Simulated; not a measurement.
# Fe (Im-3m): further runs

One crystal, Fe, is run at these levels: RPBE+U, PBE+D4+U, r2SCAN+U; tasks: density of states, single point, projected density of states.

Everything below comes from runs of the program. Logs are shortened: lines on timing, memory, paths and dates and some standing lists are left out, and cuts for length are marked.

**1. The crystal as given**

Symmetry: Im-3m, No. 229, cubic system. The conventional cell has a = 2.886 Å, b = 2.886 Å, c = 2.886 Å, α = 90.00°, β = 90.00°, γ = 90.00°. Fe (site symmetry m-3m) has 8 Fe at 2.50 Å as nearest neighbours.

**2. Density of states, RPBE+U, collinear spin, ferromagnetic start**

input.yaml reads:

```yaml
crystal:
  lattice: { a: 2.886, b: 2.886, c: 2.886, alpha: 90.0, beta: 90.0, gamma: 90.0 }
  space_group: 229
  reduce_to_primitive: true
  atoms:
    - { symbol: Fe, wyckoff: "2a", position: [0.0, 0.0, 0.0], spin: 3.0 }
hamiltonian:
  xc: rpbe
  pseudopotentials: { kind: paw }
  hubbard: { sites: [{ species: Fe, l: d, u_eff: 4.5 }] }
magnetization:
  spin_polarized: true
kpoints:
  mp_grid: { grid: [13, 13, 13] }
scf:
  occupations: { method: methfessel_paxton, width: 0.01 }
  n_extra_bands: 6
output:
  forces: true
  stress: true
  eigenvalues: true
  dos: { projected: false, de: 0.05, nscf_kmesh: { grid: [20, 20, 20] } }
```

Potentials or basis: built-in PAW.

Run with:

```sh
$ dft run input.yaml --threads 1 --pin off --max-ram 2560MiB --backend cpu --events-out ev --progress --plain --runs-dir out
```

Log:

```text
Warning: RAYON_NUM_THREADS=1 ignored (pool sized by the plan → 1); use --threads N
crystal.space_group: 229 is read as Im-3m: the typed cell holds Fe2 (Fe 2a). Least distances (Å): Fe–Fe 2.499
Fe: projections on atomic orbitals take those of the free atom [Ne] 3s2 3p6 3d6 4s2, of charge +0.00 (hamiltonian.pseudopotentials.projection_atoms); the dataset's partial waves leave at most 1.1e-6 of an orbital's norm unspanned inside its sphere
scf.n_extra_bands = 6 over 8 filled bands (N_el = 16.0): the run solves 14 bands
Engine: dft, aarch64-unknown-linux-gnu
Pseudopotentials: kind: paw
Pseudopotential: Fe, paw, valence charge 16, recommended cutoff 420 eV (normal), Fe.paw
Functional definition: RPBE
  parameter kappa = 0.804
  parameter beta = 0.06672455060314922
  exchange = rpbe_x(kappa = kappa, mu = beta*pi^2/3)
  correlation = pbe_c(beta = beta)
Crystal: 1 atoms, lattice volume = 12.019 Å³
Basis set: ecut = 420 eV, 225 PW (Γ), exchange–correlation on 36×36×36 points (8 copies of the dense FFT grid, shifted against one another)
Bands: 14, of which v1, the nominal top of the filled ones, is band 8 counted from 1 (7 counted from 0)
Symmetry: 48 space group operations
Space group: Im-3m (ITA 229), of the structure as read, at distance tolerance 2.3e-5 Å
Magnetic group: BNS 229.140 (UNI 1642), of the structure as read, at distance tolerance 2.3e-5 Å
k-points: 84 of 2197
Non-local potential: Fe, projectors of the file, l = 0: 3, l = 1: 2, l = 2: 3, l = 3: 1
PAW form: soft (Blöchl's): semilocal exchange-correlation on the pseudo side does not see the compensation charge
PAW frozen core: Fe, regenerated for the run's functional, and the local potential with it (the file was generated under x = pbe(κ = 0.804, μ = 0.2195149727645171), c = pbe(β = 0.06672455060314922))
PAW one-centre angular grid: Fe, 590 points (default); XC on 64 Gauss nodes
Initial density: superposition of atomic densities (chi_scale 0.1, normalization cell)
Starting moments: Σ|m| = 3 μB on 1 of 1 site
Initial wavefunctions: pseudopotential atomic-orbital guess
Functional: x = rpbe, c = pbe(β = 0.06672455060314922)
iter 1 solved again at ethr=1.03e-3 eV; its pass at ethr=3.10e-3 eV (dr2=1.65e-1 eV) is discarded
SCF iter   1: F=—  HF=-4482.041094 eV  |F-HF|=—  |Δ(HF+E_count)|=         —  Δρ=7.54e-2 (↑3.14e-2 ↓7.54e-2)  dr2=1.65e-1  dr2_m=3.11e-1  M=2.980 μB ∫|m|=3.079 μB  β_m=1.00  ethr=1.03e-3  ⟨swp⟩=1.0  Hψ=15039  notcnv=0
preconditioner: auto → none  [metal: Δε(μ)=0.002 eV  Ē_g=15.457 eV  σ=0.010 eV  W_gap=0.12  n_scr=0 (ndim 8)  ℏωp=30.3 eV  f_vac=0.000  D(μ)=2.43/eV (n_scr^D=42)]
SCF iter   2: F=—  HF=-4482.149093 eV  |F-HF|=—  |Δ(HF+E_count)|=   1.08e-1  Δρ=1.34e-2 (↑1.03e-2 ↓1.34e-2)  dr2=4.74e-3  dr2_m=1.20e-2  M=2.928 μB ∫|m|=3.130 μB  β_m=1.00  ethr=1.03e-3  ⟨swp⟩=2.5  Hψ=4083  notcnv=0
SCF iter   3: F=—  HF=-4482.206904 eV  |F-HF|=—  |Δ(HF+E_count)|=   5.78e-2  Δρ=7.22e-3 (↑4.14e-3 ↓7.22e-3)  dr2=3.22e-3  dr2_m=1.47e-3  M=2.928 μB ∫|m|=3.158 μB  β_m=1.00  ethr=2.96e-5  ⟨swp⟩=2.5  Hψ=5391  notcnv=0  defer=42
SCF iter   4: F=—  HF=-4482.242967 eV  |F-HF|=—  |Δ(HF+E_count)|=   3.61e-2  Δρ=2.13e-3 (↑8.11e-4 ↓2.13e-3)  dr2=1.11e-4  dr2_m=1.80e-4  M=2.928 μB ∫|m|=3.167 μB  β_m=1.00  ethr=2.01e-5  ⟨swp⟩=2.6  Hψ=4969  notcnv=0  defer=42
SCF iter   5: F=—  HF=-4482.269118 eV  |F-HF|=—  |Δ(HF+E_count)|=   2.62e-2  Δρ=2.46e-3 (↑2.46e-3 ↓2.45e-3)  dr2=1.28e-3  dr2_m=9.26e-5  M=2.928 μB ∫|m|=3.167 μB  β_m=0.30  ethr=6.91e-7  ⟨swp⟩=2.1  Hψ=4642  notcnv=0  defer=42
Mixer restart at iter 5: flushing history
spin-set hold released at iteration 5 (site moments contracting): the magnetisation degrees of freedom join the quasi-Newton model from the next iteration; the mixer history was flushed
SCF iter   6: F=—  HF=-4482.285007 eV  |F-HF|=—  |Δ(HF+E_count)|=   1.59e-2  Δρ=2.62e-3 (↑1.14e-3 ↓2.62e-3)  dr2=2.83e-4  dr2_m=1.74e-4  M=2.928 μB ∫|m|=3.169 μB  β_m=0.65  ethr=6.91e-7  ⟨swp⟩=2.2  Hψ=4742  notcnv=0  defer=44
SCF iter   7: F=—  HF=-4482.311544 eV  |F-HF|=—  |Δ(HF+E_count)|=   2.65e-2  Δρ=6.76e-3 (↑4.10e-3 ↓6.76e-3)  dr2=7.76e-3  dr2_m=5.06e-4  M=2.921 μB ∫|m|=3.156 μB  β_m=0.61  ethr=6.91e-7  ⟨swp⟩=2.8  Hψ=5452  notcnv=0  defer=47
SCF iter   8: F=—  HF=-4482.312652 eV  |F-HF|=—  |Δ(HF+E_count)|=   1.11e-3  Δρ=2.99e-3 (↑1.86e-3 ↓2.99e-3)  dr2=3.99e-4  dr2_m=3.79e-4  M=2.915 μB ∫|m|=3.160 μB  β_m=0.80  ethr=6.91e-7  ⟨swp⟩=3.0  Hψ=5718  notcnv=0  defer=123
SCF iter   9: F=—  HF=-4482.320245 eV  |F-HF|=—  |Δ(HF+E_count)|=         —  Δρ=7.94e-3 (↑3.24e-3 ↓7.94e-3)  dr2=2.70e-3  dr2_m=3.24e-3  M=2.845 μB ∫|m|=3.101 μB  β_m=0.80  ethr=6.91e-7  ⟨swp⟩=2.5  Hψ=4724  notcnv=0  defer=129
[... 56 lines left out ...]
SCF iter   3: F=—  HF=-4482.474932 eV  |F-HF|=—  |Δ(HF+E_count)|=   1.95e-3  Δρ=1.52e-3 (↑5.51e-4 ↓1.52e-3)  dr2=2.29e-4  dr2_m=4.01e-5  M=2.898 μB ∫|m|=2.967 μB  ethr=6.25e-6  ⟨swp⟩=1.0  Hψ=30885  notcnv=0
SCF iter   4: F=—  HF=-4482.474992 eV  |F-HF|=—  |Δ(HF+E_count)|=   6.00e-5  Δρ=5.24e-5 (↑5.24e-5 ↓3.21e-5)  dr2=5.52e-7  dr2_m=2.58e-8  M=2.898 μB ∫|m|=2.963 μB  ethr=2.78e-6  ⟨swp⟩=1.0  Hψ=21952  notcnv=0
SCF iter   5: F=-4482.474992 eV  HF=-4482.474992 eV  |F-HF|=2.88e-9  |Δ(HF+E_count)|=   4.62e-8  Δρ=3.90e-6 (↑3.90e-6 ↓2.81e-6)  dr2=2.24e-9  dr2_m=1.12e-10  M=2.898 μB ∫|m|=2.964 μB  ethr=6.25e-10  ⟨swp⟩=1.5  Hψ=22766  notcnv=0
SCF iter   6: F=-4482.474992 eV  HF=-4482.474992 eV  |F-HF|=2.92e-9  |Δ(HF+E_count)|=  1.19e-10  Δρ=3.88e-6 (↑3.88e-6 ↓2.93e-6)  dr2=2.29e-9  dr2_m=1.06e-10  M=2.898 μB ∫|m|=2.964 μB  ethr=1.40e-11  ⟨swp⟩=1.1  Hψ=31656  notcnv=0
SCF 6 converged in 6 iterations: F = -4482.474992 eV  dr2 = 2.29e-9
iter 1 solved again at ethr=8.17e-8 eV; its pass at ethr=3.10e-3 eV (dr2=1.31e-5 eV) is discarded
SCF iter   1: F=—  HF=-4482.463647 eV  |F-HF|=—  |Δ(HF+E_count)|=         —  Δρ=9.51e-4 (↑9.24e-4 ↓9.51e-4)  dr2=1.31e-5  dr2_m=8.83e-5  M=2.909 μB ∫|m|=2.971 μB  β_m=0.30  ethr=8.17e-8  ⟨swp⟩=1.1  Hψ=54851  notcnv=0
preconditioner: auto → none  [metal: Δε(μ)=0.006 eV  Ē_g=16.038 eV  σ=0.010 eV  W_gap=0.45  n_scr=0 (ndim 8)  ℏωp=30.3 eV  f_vac=0.000  D(μ)=0.56/eV (n_scr^D=0)]
SCF iter   2: F=—  HF=-4482.463694 eV  |F-HF|=—  |Δ(HF+E_count)|=   4.75e-5  S|Δr|=    0.00e0  Δρ=7.26e-4 (↑6.01e-4 ↓7.26e-4)  dr2=5.69e-6  dr2_m=4.43e-5  M=2.909 μB ∫|m|=2.971 μB  β_m=0.65  ethr=8.17e-8  ⟨swp⟩=1.0  Hψ=9604  notcnv=0
SCF iter   3: F=—  HF=-4482.463774 eV  |F-HF|=—  |Δ(HF+E_count)|=   7.92e-5  S|Δr|=    0.00e0  Δρ=2.59e-4 (↑2.49e-4 ↓2.59e-4)  dr2=1.45e-5  dr2_m=1.15e-6  M=2.909 μB ∫|m|=2.971 μB  β_m=0.59  ethr=3.56e-8  ⟨swp⟩=2.0  Hψ=15906  notcnv=0
SCF iter   4: F=—  HF=-4482.463774 eV  |F-HF|=—  |Δ(HF+E_count)|=   5.79e-7  S|Δr|=    0.00e0  Δρ=1.65e-4 (↑8.73e-5 ↓1.65e-4)  dr2=1.78e-6  dr2_m=8.94e-7  M=2.909 μB ∫|m|=2.971 μB  β_m=0.80  ethr=3.56e-8  ⟨swp⟩=2.0  Hψ=15913  notcnv=0
SCF iter   5: F=—  HF=-4482.463782 eV  |F-HF|=—  |Δ(HF+E_count)|=   8.23e-6  S|Δr|=    0.00e0  Δρ=6.85e-5 (↑6.28e-6 ↓6.85e-5)  dr2=1.25e-7  dr2_m=1.45e-7  M=2.909 μB ∫|m|=2.971 μB  β_m=0.90  ethr=1.11e-8  ⟨swp⟩=2.0  Hψ=14518  notcnv=0
SCF iter   6: F=-4482.463784 eV  HF=-4482.463784 eV  |F-HF|=4.47e-8  |Δ(HF+E_count)|=   1.32e-6  S|Δr|=    0.00e0  Δρ=2.43e-5 (↑4.85e-6 ↓2.43e-5)  dr2=2.09e-8  dr2_m=2.02e-8  M=2.909 μB ∫|m|=2.971 μB  ethr=6.25e-10  ⟨swp⟩=5.0  Hψ=44147  notcnv=0
SCF 7 converged in 6 iterations: F = -4482.463784 eV  dr2 = 2.09e-8
iter 1 solved again at ethr=4.27e-9 eV; its pass at ethr=3.10e-3 eV (dr2=6.83e-7 eV) is discarded
SCF iter   1: F=—  HF=-4482.474992 eV  |F-HF|=—  |Δ(HF+E_count)|=         —  Δρ=3.83e-6 (↑3.83e-6 ↓2.89e-6)  dr2=2.19e-9  dr2_m=1.09e-10  M=2.898 μB ∫|m|=2.964 μB  β_m=0.30  ethr=4.27e-9  ⟨swp⟩=3.0  Hψ=74604  notcnv=0
preconditioner: auto → none  [metal: Δε(μ)=0.002 eV  Ē_g=16.043 eV  σ=0.100 eV  W_gap=0.00  n_scr=0 (ndim 8)  ℏωp=30.3 eV  f_vac=0.000  D(μ)=0.68/eV (n_scr^D=12)]
SCF iter   2: F=-4482.474992 eV  HF=-4482.474992 eV  |F-HF|=1.20e-10  |Δ(HF+E_count)|=  5.09e-10  Δρ=1.28e-6 (↑9.92e-7 ↓1.28e-6)  dr2=2.61e-10  dr2_m=5.79e-11  M=2.898 μB ∫|m|=2.964 μB  ethr=1.37e-11  ⟨swp⟩=2.6  Hψ=19494  notcnv=0
SCF 8 converged in 2 iterations: F = -4482.474992 eV  dr2 = 2.61e-10
this state was not tested for a lower state beside it, because cold or Methfessel-Paxton smearing, or corrected tetrahedra, fill the levels in a way that the test cannot read (fill_not_monotonic; see scf.lower_state_search)
NSCF: frozen V_eff on 1166 k-points
SCF converged after 6 iterations
Magnetization: 2.9094 μB (9.4547 up, 6.5453 down)
Absolute magnetization: 2.9711 μB (∫|ρ↑−ρ↓|, with the PAW one-centre terms)
Spin contamination: 0.0856 ħ² per cell (⟨S²⟩ above its minimum at these occupations)
Per-site moments (μB) at R_I (Å): [(2.895890161345188, 1.0309815925702797)]
Free energy (F): -4482.463784 eV
Harris-Foulkes:  -4482.463784 eV  (|F-HF|=4.47e-8)
Internal energy: -4482.463781 eV  (E = F + TS)
E sigma→0 (E₀):  -4482.463783 eV
Entropy (-TS):   -0.000003 eV (-0.003 meV/atom)
Fermi energy:    17.967270 eV
--- Per-component energies (eV) ---
  E_band       = -230.762926
  E_kinetic    = 349.408053
  E_local      = -2145.888590  (includes V_loc(G=0)·N_el)
  E_nonlocal   = 225.246340
  E_hartree    = 903.871257
  E_xc         = -117.106636
  E_vxc        = -150.452979  (∫ρ·V_xc dr)
  E_hubbard    = 1.831246  (on-site DFT+U / exact-exchange correction)
  E_vhub       = -11.536043  (the Hubbard potential's part of the band-sum identity)
  E_paw        = -1375.568276  (= ΣΔE_a)
  E_vpaw       = -305.276868  (= ΣTr[D̂ρ^β])
  E_aug_tail   = 0.000907  (compensation charges beyond the density's cutoff)
  E_ewald      = -2324.209962
  E_core_change = -0.048119  (= ΣΔE_core)
  E_smearing   = -0.000003  (= −TS)
  E_closure    = -0.000000  (closes the sum)
  Σ components = -4482.463784   (vs F -4482.463784, Δ=0.00e0)
--- Forces (eV/Å), atoms counted from 1 ---
  atom   1  Fe     0.00000000     0.00000000     0.00000000
  max |Σ_I F_I| component: 4.93e-32 eV/Å
--- Stress (GPa, compression-positive) ---
       37.660985       8.095752       0.000000
        8.095752      37.660985       0.000000
        0.000000      -0.000000      25.295051
  P = ⅓ Tr σ = 33.5390 GPa (335.390 kbar)
--- Band table (eV; the first three rows and the last of 686) ---
  k-point 0 ↑: bands = ["-70.3411", "-36.3457", "-36.0400", "-36.0321", "9.1145", "12.8536", "13.5120", "13.5369", "14.4356", "14.4527", "41.0936", "41.1319", "41.1423", "46.1838"]
  k-point 1 ↑: bands = ["-70.3374", "-36.3526", "-36.0606", "-36.0321", "9.3502", "12.9768", "13.4724", "13.5427", "14.3502", "14.4407", "39.7619", "40.8236", "40.9861", "45.4089"]
  k-point 2 ↑: bands = ["-70.3276", "-36.3718", "-36.1174", "-36.0320", "10.0136", "13.2965", "13.3288", "13.6108", "14.1298", "14.4580", "36.8349", "39.6594", "40.7424", "43.0521"]
  k-point 342 ↓: bands = ["-66.8255", "-33.1157", "-33.0247", "-33.0203", "15.8465", "16.9184", "19.4422", "20.2505", "22.9731", "26.7005", "27.5958", "27.6569", "34.0073", "34.5326"]
Occupation matrices written to <dir>
```

Run time: 89 s. Hardware: 1 thread of Arm Neoverse V1, shared host; peak memory 0.65 GiB.

The run converged, but a check on its numbers failed (symmetry, net force, bounds or a known fault of this set-up), so they aren't taken as properties of the crystal.

Caveat: the magnetic or orbital state may not be the lowest; the result breaks the symmetry of the cell; the pressure on the cell as given is tens of GPa; the PAW data sets come from PBE, with cores solved anew for the run's functional, which leaves a small shift of forces and pressure; the U is typed as a test and isn't derived for this compound.

**3. Single point, PBE+D4+U, collinear spin, ferromagnetic start**

input.yaml reads:

```yaml
crystal:
  lattice:
    - [-1.443, 1.443, 1.443]
    - [1.443, -1.443, 1.443]
    - [1.443, 1.443, -1.443]
  atoms:
    - { symbol: Fe, spin: 3.0, position_ang: [0.0, 0.0, 0.0] }
hamiltonian:
  xc: pbe
  pseudopotentials: { kind: paw }
  dispersion: d4
  hubbard: { sites: [{ species: Fe, l: d, u_eff: 3.0 }], projectors: atomic }
magnetization:
  spin_polarized: true
kpoints:
  mp_grid: { grid: [13, 13, 13] }
scf:
  occupations: { method: methfessel_paxton, width: 0.1 }
output:
  forces: true
  stress: true
  eigenvalues: true
```

Potentials or basis: built-in PAW.

Run with:

```sh
$ dft run input.yaml --threads 1 --pin off --max-ram 2560MiB --backend cpu --events-out ev --progress --plain --runs-dir out
```

Wall time 5 s (1 thread of Arm Neoverse V1, shared host); peak memory 0.29 GiB.

It converged, with:

```yaml
Free_energy: -4478.7768 eV
Pressure: -1.0 GPa
Band_gap_on_the_k_mesh: none (metal or under the smearing width)
Net_moment: 2.65 μB per cell
Absolute_moment: 2.88 μB per cell
Site_moments: Fe +2.75 μB
```

Levels at points of the mesh, in eV from the Fermi level:
Spin up:
```csv
k point,band 5,band 6,band 7,band 8,band 9,band 10,band 11,band 12,band 13,band 14
"(0.00, 0.00, 0.00)",-8.13,-3.57,-3.57,-3.57,-2.40,-2.40,23.97,23.97,23.97,29.06
```
Spin down:
| k point | band 3 | band 4 | band 5 | band 6 | band 7 | band 8 | band 9 | band 10 | band 11 | band 12 |
| --- | --- | --- | --- | --- | --- | --- | --- | --- | --- | --- |
| (0.00, 0.00, 0.00) | -50.58 | -50.58 | -8.07 | 0.21 | 0.21 | 0.21 | 2.78 | 2.78 | 23.55 | 23.55 |

Eigenvalues of the final occupation matrices:
| site | spin | trace | eigenvalues |
| --- | --- | --- | --- |
| site 1 | 1 | 4.89 | 0.97 0.97 0.97 0.98 0.98 |
| site 1 | 2 | 2.16 | 0.30 0.30 0.52 0.52 0.52 |

Caveat: the magnetic or orbital state may not be the lowest; pairwise dispersion overbinds metals, which lowers pressure and volume; the U is typed as a test and isn't derived for this compound. The state reached can hang on the start; a lower one may exist.

**4. Projected density of states, r2SCAN+U, collinear spin, program default start (volume scaled by 0.96)**

input.yaml reads:

```yaml
crystal:
  lattice:
    - [-1.4234976093, 1.4234976093, 1.4234976093]
    - [1.4234976093, -1.4234976093, 1.4234976093]
    - [1.4234976093, 1.4234976093, -1.4234976093]
  atoms:
    - { symbol: Fe, position: [0.0, 0.0, 0.0] }
hamiltonian:
  xc: r2scan
  pseudopotentials: { kind: paw, partial_waves: polarizable }
  hubbard:
    sites: [{ species: Fe, l: d, u_eff: 2.0 }]
    projectors: all-electron-atomic
    double_counting: fll
magnetization:
  spin_polarized: true
kpoints:
  mp_grid: { grid: [13, 13, 13] }
scf:
  occupations: { method: cold, width: 0.1 }
  n_extra_bands: 6
output:
  forces: true
  stress: true
  eigenvalues: true
  dos: { projected: true, de: 0.05, nscf_kmesh: { grid: [20, 20, 20] } }
```

Potentials or basis: built-in PAW polarizable.

Run with:

```sh
$ dft run input.yaml --threads 1 --pin off --max-ram 2560MiB --backend cpu --events-out ev --progress --plain --runs-dir out
```

Run time: 12 s. Hardware: 1 thread of Arm Neoverse V1, shared host; peak memory 0.36 GiB.

Results (log left out):

| Quantity | Value |
| --- | --- |
| Free energy | -4484.5991 eV |
| Pressure | 7.7 GPa |
| Band gap on the k mesh | none (metal or under the smearing width) |
| Net moment | 2.65 μB per cell |
| Absolute moment | 3.05 μB per cell |
| Site moments | Fe +2.84 μB |
| Density of states at the Fermi level | 0.74 states/eV per cell |

Levels at points of the mesh, in eV from the Fermi level:
Spin up:
```tsv
k point	band 5	band 6	band 7	band 8	band 9	band 10	band 11	band 12	band 13	band 14
(0.00, 0.00, 0.00)	-8.62	-3.97	-3.97	-3.97	-2.72	-2.72	25.16	25.16	25.16	30.64
```
Spin down:
```csv
k point,band 4,band 5,band 6,band 7,band 8,band 9,band 10,band 11
"(0.00, 0.00, 0.00)",-52.12,-9.42,0.37,0.37,0.37,3.19,3.19,24.77
```

States per cell in windows of 1 eV (zero at the Fermi level; states under -8 eV left out):
```csv
from (eV),up,down,Fe 3d up,Fe 3d down,Fe 4s up,Fe 4s down
-8.0,0.04,0.05,0.00,0.00,0.04,0.04
-7.0,0.33,0.07,0.23,0.00,0.10,0.06
-6.0,0.82,0.09,0.73,0.01,0.08,0.07
-5.0,1.11,0.13,1.07,0.03,0.02,0.09
-4.0,0.76,0.24,0.70,0.13,0.04,0.10
-3.0,1.60,0.32,1.57,0.23,0.02,0.07
-2.0,0.57,0.69,0.52,0.60,0.04,0.01
-1.0,0.10,1.03,0.05,0.88,0.05,0.03
0.0,0.12,0.32,0.03,0.32,0.06,0.00
1.0,0.12,0.34,0.02,0.33,0.06,0.00
2.0,0.11,0.88,0.02,0.87,0.05,0.00
3.0,0.10,1.20,0.01,1.17,0.04,0.02
4.0,0.08,0.24,0.01,0.16,0.03,0.05
5.0,0.06,0.16,0.00,0.07,0.02,0.04
6.0,0.04,0.11,0.00,0.04,0.01,0.02
7.0,0.16,0.07,0.01,0.01,0.09,0.01
```

Eigenvalues of the final occupation matrices:
```tsv
site	spin	trace	eigenvalues
site 1	1	4.91	0.98 0.98 0.98 0.99 0.99
site 1	2	2.18	0.32 0.32 0.51 0.51 0.51
```

Caveat: the magnetic or orbital state may not be the lowest; the PAW data sets come from PBE, with cores solved anew for the run's functional, which leaves a small shift of forces and pressure; the U is typed as a test and isn't derived for this compound. The state reached can hang on the start; a lower one may exist.

**5. For comparison**

An earlier run on the cell as given: functional PBE; potentials or basis built-in PAW; cutoff 420 eV (not typed: the program's choice for these potentials); k mesh 13 × 13 × 13; occupations fermi-dirac, width 0.05 eV; collinear spin, ferromagnetic start; starting moments [3.0] μB.

* Pressure: -9.5 GPa
* Band gap on the k mesh: none (metal or under the smearing width)
* Net moment: 2.25 μB per cell
* Absolute moment: 2.39 μB per cell
* Site moments: Fe +2.31 μB

**6. The runs side by side**

```csv
task,level,potentials or basis,spin,U,cell,cutoff (eV),smearing,hubbard projectors,double counting,gap on the mesh (eV),pressure (GPa),moment (μB)
single point,PBE+D4+U,built-in PAW,"collinear, ferromagnetic start",Fe d U = 3 eV,as given,420,methfessel-paxton 0.1 eV,atomic,fll (the default),none,-1.0,2.65
projected density of states,r2SCAN+U,built-in PAW polarizable,"collinear, program default start",Fe d U = 2 eV,volume scaled by 0.96,500,cold 0.1 eV,all-electron-atomic,fll,none,7.7,2.65
single point,PBE,built-in PAW,"collinear, ferromagnetic start",-,as given,420,fermi-dirac 0.05 eV,-,-,none,-9.5,2.25
```

Alike in all rows: k mesh 13 × 13 × 13.

Caveats: the magnetic or orbital state may not be the lowest (some runs); the U is typed as a test and isn't derived for this compound (some runs); pairwise dispersion overbinds metals, which lowers pressure and volume (some runs); the PAW data sets come from PBE, with cores solved anew for the run's functional, which leaves a small shift of forces and pressure (some runs).

Absolute energies hang on the potentials; compare differences alone.
